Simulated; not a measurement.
# PdPt (R-3m): reference runs

Reference runs on PdPt: the cell as given and a disturbed copy.

Everything below comes from runs of the program. Logs are shortened: lines on timing, memory, paths and dates and some standing lists are left out, and cuts for length are marked.

## Step 1: The crystal as given

It takes space group R-3m (No. 166, trigonal). The conventional cell has a = 2.767 Å, b = 2.767 Å, c = 13.681 Å, α = 90.00°, β = 90.00°, γ = 120.00°. Pt (site symmetry -3m) is surrounded by 6 Pt at 2.77 Å and 6 Pd at 2.78 Å. Pd (site symmetry -3m) is surrounded by 6 Pd at 2.77 Å and 6 Pt at 2.78 Å.

The cell comes from a database or a generator and needn't be the stable form of this composition.

## Step 2: Single point, PBE

File input.yaml:

```yaml
crystal:
  lattice:
    - [1.3834012978, 0.7987071117, 4.5603668681]
    - [-1.3834012978, 0.7987071117, 4.5603668681]
    - [0.0, -1.5974142234, 4.5603668681]
  atoms:
    - { symbol: Pt, position: [0.5, 0.5, 0.5] }
    - { symbol: Pd, position: [0.0, 0.0, 0.0] }
kpoints:
  mp_grid: { grid: [11, 11, 11] }
scf:
  occupations: { method: fermi_dirac, width: 0.05 }
hamiltonian:
  xc: pbe
  pseudopotentials: { kind: all_electron, lapw: { basis_error: 0.001 } }
output:
  forces: true
  stress: true
  eigenvalues: true
  populations: true
```

Potentials or basis: all-electron LAPW, scalar-relativistic.

Run with:

```
$ dft run input.yaml --threads 1 --pin off --max-ram 3072MiB --backend cpu --events-out ev --progress --plain --runs-dir out
```

The log of the run:

```text
Warning: RAYON_NUM_THREADS=1 ignored (pool sized by the plan → 1); use --threads N
Pt: projections on atomic orbitals take those of the free atom 1s2 2s2 2p6 3s2 3p6 3d10 4s2 4p6 4d10 4f14 5s2 5p6 5d9 6s1, of charge +0.00 (hamiltonian.pseudopotentials.projection_atoms)
Pd: projections on atomic orbitals take those of the free atom 1s2 2s2 2p6 3s2 3p6 3d10 4s2 4p6 4d10, of charge +0.00 (hamiltonian.pseudopotentials.projection_atoms)
LAPW: plane waves up to 8.445 Å⁻¹, error target 1.0e-3 eV per atom; small_component_spin mean_spin; Pd in spheres of 1.383 Å, 28 of its electrons in bands, Dirac shells []; Pt in spheres of 1.383 Å, 42 of its electrons in bands, Dirac shells [] (how accurate: hamiltonian.pseudopotentials.lapw.basis_error, Limitations)
Engine: dft, aarch64-unknown-linux-gnu
Pseudopotentials: kind: all_electron
Pseudopotential: Pt, LAPW, valence charge 42, lapw/all_electron/scalar/gaussian/Pt, Koelling and Harmon's equation, gaussian nucleus
Pseudopotential: Pd, LAPW, valence charge 28, lapw/all_electron/scalar/gaussian/Pd, Koelling and Harmon's equation, gaussian nucleus
Functional definition: PBE
  parameter kappa = 0.804
  parameter beta = 0.06672455060314922
  exchange = pbe_x(kappa = kappa, mu = beta*pi^2/3)
  correlation = pbe_c(beta = beta)
Crystal: 2 atoms, lattice volume = 30.233 Å³
Basis set: ecut = 271.724211727791 eV, 325 PW (Γ), FFT grids on a1−a3, a2−a3, a3, exchange–correlation at level 2
Bands: 42, of which v1, the nominal top of the filled ones, is band 35 counted from 1 (34 counted from 0)
Symmetry: 12 space group operations
Space group: R-3m (ITA 166), of the structure as read, at distance tolerance 3.1e-5 Å
k-points: 146 of 1331
Non-local potential: Pt, projectors of the file, none
Non-local potential: Pd, projectors of the file, none
Initial density: superposition of atomic densities (chi_scale 0.1, normalization cell, long waves kept (reshape's long-wave potential 0.00 eV rms))
Initial wavefunctions: plane waves of lowest kinetic energy (no species holds an atomic orbital)
Functional: x = pbe(κ = 0.804, μ = 0.2195149727645171), c = pbe(β = 0.06672455060314922)
iter 1 solved again at ethr=9.08e-3 eV; its pass at ethr=1.00e-1 eV (dr2=6.35e0 eV) is discarded
SCF iter   1: F=—  HF=-638266.393710 eV  |F-HF|=—  |Δ(HF+E_count)|=         —  Δρ=8.57e-2  dr2=6.35e0  ethr=9.08e-3  ⟨swp⟩=2.0  Hψ=37057  notcnv=0
preconditioner: auto → LDOS  [metal: Δε(μ)=0.002 eV  Ē_g=12.704 eV  σ=0.050 eV  W_gap=0.01  n_scr=16 (ndim 8)  ℏωp=30.2 eV  f_vac=0.011  D(μ)=3.27/eV (n_scr^D=36)  β→1.0]
iter 2 solved again at ethr=3.66e-4 eV; its pass at ethr=9.08e-3 eV (dr2=2.56e-1 eV) is discarded
SCF iter   2: F=—  HF=-638265.732477 eV  |F-HF|=—  |Δ(HF+E_count)|=   6.61e-1  Δρ=2.56e-2  dr2=2.56e-1  ethr=3.66e-4  ⟨swp⟩=2.0  Hψ=30858  notcnv=0
preconditioner: auto → Kerker (q_TF=auto, 3.138 Å⁻¹)  [metal: Δε(μ)=0.003 eV  Ē_g=13.565 eV  σ=0.050 eV  W_gap=0.02  n_scr=16 (ndim 8)  ℏωp=30.2 eV  f_vac=0.004  D(μ)=4.64/eV (n_scr^D=66)  β→0.5]
SCF iter   3: F=—  HF=-638264.434118 eV  |F-HF|=—  |Δ(HF+E_count)|=    1.30e0  Δρ=3.10e-2  dr2=8.63e-1  ethr=3.66e-4  ⟨swp⟩=3.0  Hψ=18333  notcnv=0
SCF iter   4: F=—  HF=-638264.110112 eV  |F-HF|=—  |Δ(HF+E_count)|=   3.24e-1  Δρ=1.87e-2  dr2=2.81e-1  ethr=3.66e-4  ⟨swp⟩=2.3  Hψ=17478  notcnv=0
SCF iter   5: F=—  HF=-638264.080099 eV  |F-HF|=—  |Δ(HF+E_count)|=         —  Δρ=7.27e-3  dr2=4.26e-2  ethr=3.66e-4  ⟨swp⟩=2.0  Hψ=16676  notcnv=0
the basis was enlarged: its passes take 329.8 KiB over the memory plan, 1 of 1 planned eigensolver slots
SCF iter   6: F=—  HF=-638264.079213 eV  |F-HF|=—  |Δ(HF+E_count)|=   8.86e-4  Δρ=3.65e-3  dr2=1.29e-2  ethr=6.08e-5  ⟨swp⟩=2.0  Hψ=18050  notcnv=0
SCF iter   7: F=—  HF=-638264.078139 eV  |F-HF|=—  |Δ(HF+E_count)|=   1.07e-3  Δρ=1.15e-3  dr2=7.84e-4  ethr=1.84e-5  ⟨swp⟩=2.0  Hψ=17991  notcnv=0
SCF iter   8: F=—  HF=-638264.078120 eV  |F-HF|=—  |Δ(HF+E_count)|=   1.99e-5  Δρ=5.02e-4  dr2=2.12e-4  ethr=1.12e-6  ⟨swp⟩=2.0  Hψ=17963  notcnv=0
SCF iter   9: F=—  HF=-638264.078105 eV  |F-HF|=—  |Δ(HF+E_count)|=   1.41e-5  Δρ=1.52e-4  dr2=9.35e-6  ethr=3.03e-7  ⟨swp⟩=2.0  Hψ=17963  notcnv=0
SCF iter  10: F=—  HF=-638264.078106 eV  |F-HF|=—  |Δ(HF+E_count)|=   4.53e-7  Δρ=6.73e-5  dr2=1.16e-6  ethr=1.34e-8  ⟨swp⟩=2.0  Hψ=17963  notcnv=0
SCF iter  11: F=—  HF=-638264.078106 eV  |F-HF|=—  |Δ(HF+E_count)|=   5.12e-9  Δρ=3.04e-5  dr2=6.53e-7  ethr=1.66e-9  ⟨swp⟩=2.0  Hψ=17965  notcnv=0
SCF iter  12: F=-638264.078106 eV  HF=-638264.078106 eV  |F-HF|=7.57e-9  |Δ(HF+E_count)|=   7.68e-8  Δρ=1.26e-5  dr2=5.04e-8  ethr=9.32e-10  ⟨swp⟩=2.0  Hψ=17963  notcnv=0
SCF 1 converged in 12 iterations: F = -638264.078106 eV  dr2 = 5.04e-8
SCF converged after 12 iterations
Free energy (F): -638264.078106 eV
Harris-Foulkes:  -638264.078106 eV  (|F-HF|=7.57e-9)
Internal energy: -638264.042317 eV  (E = F + TS)
E sigma→0 (E₀):  -638264.060211 eV
Entropy (-TS):   -0.035789 eV (-17.895 meV/atom)
Fermi energy:    24.741927 eV
--- Per-component energies (eV) ---
  E_band       = -6517.540919
  E_kinetic    = 712187.228050
  E_xc         = -13616.739498
  E_electrostatic = -1336834.530869  (all electrons and nuclei)
  E_smearing   = -0.035789  (= −TS)
  E_closure    = 0.000000  (closes the sum)
  E_atoms      = -638254.179915  (free atoms, spherical and without spin; not in F)
  Σ components = -638264.078106   (vs F -638264.078106, Δ=0.00e0)
  Basis errors (estimates in eV, not in F): energy 2.1e-4 per atom: plane waves 1.5e-4 (1.1e-4 summed), levels above the bands 3.0e-134, relativity 7.1e-8, radial functions 5.9e-5, core shells 1.1e-7; eigenvalues (radial functions only) 5.1e-6; not estimated: angular momenta, meshes, grids; target (lapw.basis_error) 1.0e-3; muffin-tin radii Pd 1.383 Å, Pt 1.383 Å
--- Forces (eV/Å), atoms counted from 1 ---
  atom   1  Pt    -0.00000000     0.00000000    -0.00000000
  atom   2  Pd     0.00000000     0.00000000    -0.00000000
  max |Σ_I F_I| component: 3.16e-30 eV/Å
--- Stress (GPa, compression-positive) ---
        4.810340      -0.000000      -0.000000
       -0.000000       4.810340      -0.000000
       -0.000000      -0.000000       3.222894
  P = ⅓ Tr σ = 4.2812 GPa (42.812 kbar)
--- Band table (eV; the first three rows and the last of 146) ---
  k-point 0: bands = ["-299.6412", "-299.6397", "-299.6397", "-299.6100", "-299.6100", "-278.3690", "-278.3690", "-278.3497", "-278.3178", "-278.3178", "-73.5567", "-59.4195", "-42.1176", "-42.1072", "-42.0693", "-42.0693", "-42.0688", "-42.0566", "-42.0566", "-27.7325", "-27.6125", "-27.6125", "-25.1903", "-24.9641", "-24.9641", "15.9140", "18.7467", "21.2753", "21.2753", "21.5287", "21.7777", "21.7777", "23.3848", "23.3848", "24.7657", "24.7657", "25.0006", "31.2198", "39.8366", "40.8151", "44.7349", "44.7349"]
  k-point 1: bands = ["-299.6412", "-299.6397", "-299.6397", "-299.6100", "-299.6100", "-278.3690", "-278.3690", "-278.3497", "-278.3178", "-278.3178", "-73.5548", "-59.4169", "-42.1175", "-42.1074", "-42.0694", "-42.0693", "-42.0688", "-42.0567", "-42.0566", "-27.7276", "-27.6422", "-27.6198", "-25.1887", "-24.9880", "-24.9699", "16.2152", "18.9648", "21.1085", "21.4694", "21.5807", "21.6839", "21.9052", "23.2394", "23.3936", "23.4191", "24.6785", "26.6080", "31.2447", "40.2370", "41.1198", "43.5769", "44.2512"]
  k-point 2: bands = ["-299.6412", "-299.6397", "-299.6397", "-299.6100", "-299.6100", "-278.3690", "-278.3690", "-278.3497", "-278.3178", "-278.3178", "-73.5500", "-59.4097", "-42.1171", "-42.1081", "-42.0696", "-42.0693", "-42.0685", "-42.0567", "-42.0565", "-27.7213", "-27.7145", "-27.6393", "-25.1843", "-25.0519", "-24.9857", "17.0506", "19.5191", "20.7476", "21.1948", "21.9439", "21.9576", "22.2735", "22.2776", "22.9408", "23.5710", "24.4518", "28.2805", "31.5506", "39.6945", "41.7685", "42.3408", "42.6023"]
  k-point 145: bands = ["-299.6412", "-299.6397", "-299.6397", "-299.6100", "-299.6100", "-278.3690", "-278.3690", "-278.3497", "-278.3178", "-278.3178", "-73.5548", "-59.4169", "-42.1175", "-42.1074", "-42.0694", "-42.0693", "-42.0688", "-42.0567", "-42.0566", "-27.7143", "-27.6424", "-27.6196", "-25.2057", "-24.9879", "-24.9703", "17.2454", "19.3243", "20.8951", "21.0867", "21.6376", "21.7671", "22.1179", "22.3181", "23.1798", "23.3615", "23.9150", "24.2363", "38.1651", "39.0653", "41.3229", "42.7423", "45.3449"]
--- Löwdin populations: 2 sites ---
  site symbol       q [e]
     0     Pt     78.1674
     1     Pd     45.2887
  spilling = 0.004386 (of n_electrons = 124.000000)
```

Run time: 2.2 min. Hardware: 1 thread of Arm Neoverse N1, shared host; peak memory 0.71 GiB.

Results:

- Free energy: -638264.0781 eV
- Pressure: 4.3 GPa
- Band gap on the k mesh: none (metal or under the smearing width)

Stress tensor (GPa, compression positive):
```
4.81 0.00 0.00
0.00 4.81 0.00
0.00 0.00 3.22
```

Levels at points of the mesh, in eV from the Fermi level:
| k point | band 32 | band 33 | band 34 | band 35 | band 36 | band 37 | band 38 | band 39 |
| --- | --- | --- | --- | --- | --- | --- | --- | --- |
| (0.00, 0.00, 0.00) | -2.96 | -1.36 | -1.36 | 0.02 | 0.02 | 0.26 | 6.48 | 15.09 |

The run has no spin-orbit coupling, so splittings on Pt are missing.

## Step 3: Single point, PBE (atoms moved at random, drawn with an rms of 0.05 Å)

Edit input.yaml of step 2 so:

```diff
@@ -6,4 +6,4 @@
   atoms:
-    - { symbol: Pt, position: [0.5, 0.5, 0.5] }
-    - { symbol: Pd, position: [0.0, 0.0, 0.0] }
+    - { symbol: Pt, position: [0.501491, 0.499101, 0.504946] }
+    - { symbol: Pd, position: [-0.012713, 0.01005, 0.003389] }
 kpoints:
```

Potentials or basis: all-electron LAPW, scalar-relativistic.

Run with:

```
$ dft run input.yaml --threads 1 --pin off --max-ram 3072MiB --backend cpu --events-out ev --progress --plain --runs-dir out
```

The log of the run:

```text
Warning: RAYON_NUM_THREADS=1 ignored (pool sized by the plan → 1); use --threads N
Pt: projections on atomic orbitals take those of the free atom 1s2 2s2 2p6 3s2 3p6 3d10 4s2 4p6 4d10 4f14 5s2 5p6 5d9 6s1, of charge +0.00 (hamiltonian.pseudopotentials.projection_atoms)
Pd: projections on atomic orbitals take those of the free atom 1s2 2s2 2p6 3s2 3p6 3d10 4s2 4p6 4d10, of charge +0.00 (hamiltonian.pseudopotentials.projection_atoms)
LAPW: plane waves up to 8.445 Å⁻¹, error target 1.0e-3 eV per atom; small_component_spin mean_spin; Pd in spheres of 1.366 Å, 28 of its electrons in bands, Dirac shells []; Pt in spheres of 1.383 Å, 42 of its electrons in bands, Dirac shells [] (how accurate: hamiltonian.pseudopotentials.lapw.basis_error, Limitations)
[... 4 set-up lines as earlier in the session ...]
[... 53 lines left out ...]
  atom   2  Pd     0.09070937    -0.00019485     0.25354199
  max |Σ_I F_I| component: 1.08e-6 eV/Å
--- Stress (GPa, compression-positive) ---
        4.863364      -0.038511       0.059169
       -0.038511       4.863663      -0.033552
        0.059169      -0.033552       3.404965
  P = ⅓ Tr σ = 4.3773 GPa (43.773 kbar)
--- Band table (eV; the first three rows and the last of 666) ---
  k-point 0: bands = ["-299.6410", "-299.6398", "-299.6392", "-299.6101", "-299.6099", "-278.3684", "-278.3682", "-278.3492", "-278.3174", "-278.3171", "-73.5563", "-59.4197", "-42.1170", "-42.1065", "-42.0690", "-42.0686", "-42.0683", "-42.0562", "-42.0560", "-27.7328", "-27.6125", "-27.6118", "-25.1908", "-24.9646", "-24.9638", "15.9138", "18.7462", "21.2748", "21.2758", "21.5273", "21.7769", "21.7781", "23.3808", "23.3869", "24.7612", "24.7668", "25.0024", "31.2165", "39.8402", "40.8234", "44.7396", "44.7454"]
  k-point 1: bands = ["-299.6410", "-299.6398", "-299.6392", "-299.6101", "-299.6099", "-278.3684", "-278.3682", "-278.3492", "-278.3174", "-278.3171", "-73.5545", "-59.4171", "-42.1168", "-42.1067", "-42.0690", "-42.0686", "-42.0682", "-42.0562", "-42.0559", "-27.7279", "-27.6420", "-27.6193", "-25.1892", "-24.9883", "-24.9699", "16.2151", "18.9642", "21.1076", "21.4700", "21.5799", "21.6822", "21.9058", "23.2383", "23.3941", "23.4184", "24.6765", "26.6086", "31.2423", "40.2396", "41.1269", "43.5791", "44.2302"]
  k-point 2: bands = ["-299.6410", "-299.6398", "-299.6392", "-299.6101", "-299.6099", "-278.3684", "-278.3682", "-278.3492", "-278.3174", "-278.3171", "-73.5496", "-59.4099", "-42.1164", "-42.1074", "-42.0692", "-42.0686", "-42.0681", "-42.0563", "-42.0558", "-27.7212", "-27.7147", "-27.6388", "-25.1848", "-25.0522", "-24.9857", "17.0504", "19.5181", "20.7463", "21.1938", "21.9396", "21.9594", "22.2733", "22.2795", "22.9410", "23.5696", "24.4523", "28.2810", "31.5501", "39.6939", "41.7700", "42.3326", "42.6074"]
  k-point 665: bands = ["-299.6410", "-299.6398", "-299.6392", "-299.6101", "-299.6099", "-278.3684", "-278.3682", "-278.3492", "-278.3174", "-278.3171", "-73.5339", "-59.3866", "-42.1151", "-42.1097", "-42.0698", "-42.0690", "-42.0673", "-42.0564", "-42.0555", "-27.9717", "-27.7018", "-27.6721", "-25.2546", "-25.1707", "-25.0368", "18.7482", "19.8240", "20.1174", "20.7447", "21.9317", "22.2723", "22.6397", "23.3066", "24.6505", "25.0679", "26.7399", "29.2633", "31.4278", "35.0428", "38.3375", "39.6715", "40.0132"]
--- Löwdin populations: 2 sites ---
  site symbol       q [e]
     0     Pt     78.1675
     1     Pd     45.2888
  spilling = 0.004385 (of n_electrons = 124.000000)
```

populations.tsv:

```text
# site	symbol	l	j	q
# orbitals = lowdin
# n_electrons = 124.000000
# spilling = 0.004385
# projection_atom_Pt: 1s2 2s2 2p6 3s2 3p6 3d10 4s2 4p6 4d10 4f14 5s2 5p6 5d9 6s1
# projection_atom_Pd: 1s2 2s2 2p6 3s2 3p6 3d10 4s2 4p6 4d10
0	Pt	0_1S	-	2.000000
0	Pt	0_2S	-	1.999994
0	Pt	0_3S	-	1.999930
0	Pt	0_4S	-	1.999312
0	Pt	0_5S	-	1.989894
0	Pt	0_6S	-	1.201158
0	Pt	1_2P	-	6.000000
0	Pt	1_3P	-	6.000000
0	Pt	1_4P	-	5.999990
0	Pt	1_5P	-	5.998702
0	Pt	2_3D	-	10.000000
0	Pt	2_4D	-	9.999994
0	Pt	2_5D	-	8.978578
0	Pt	3_4F	-	13.999994
1	Pd	0_1S	-	2.000000
1	Pd	0_2S	-	1.999996
1	Pd	0_3S	-	1.999933
1	Pd	0_4S	-	1.998693
1	Pd	1_2P	-	6.000000
1	Pd	1_3P	-	5.999994
1	Pd	1_4P	-	5.998494
1	Pd	2_3D	-	9.999999
1	Pd	2_4D	-	9.291649
```

Run time: 17 min. Hardware: 1 thread of Arm Neoverse N1, shared host; peak memory 2.3 GiB.

What came out:

```
Free energy            : -638264.0737 eV
Pressure               : 4.4 GPa
Largest force          : 0.269 eV/Å
Band gap on the k mesh : none (metal or under the smearing width)
```

Forces in eV/Å, atoms in the order of the input:
```
Pt  -0.091  0.000 -0.254
Pd   0.091  0.000  0.254
```

Stress tensor (GPa, compression positive):
```
 4.86 -0.04  0.06
-0.04  4.86 -0.03
 0.06 -0.03  3.40
```

Levels at points of the mesh, in eV from the Fermi level:
```csv
k point,band 32,band 33,band 34,band 35,band 36,band 37,band 38,band 39
"(0.00, 0.00, 0.00)",-2.96,-1.36,-1.36,0.02,0.02,0.26,6.47,15.10
```
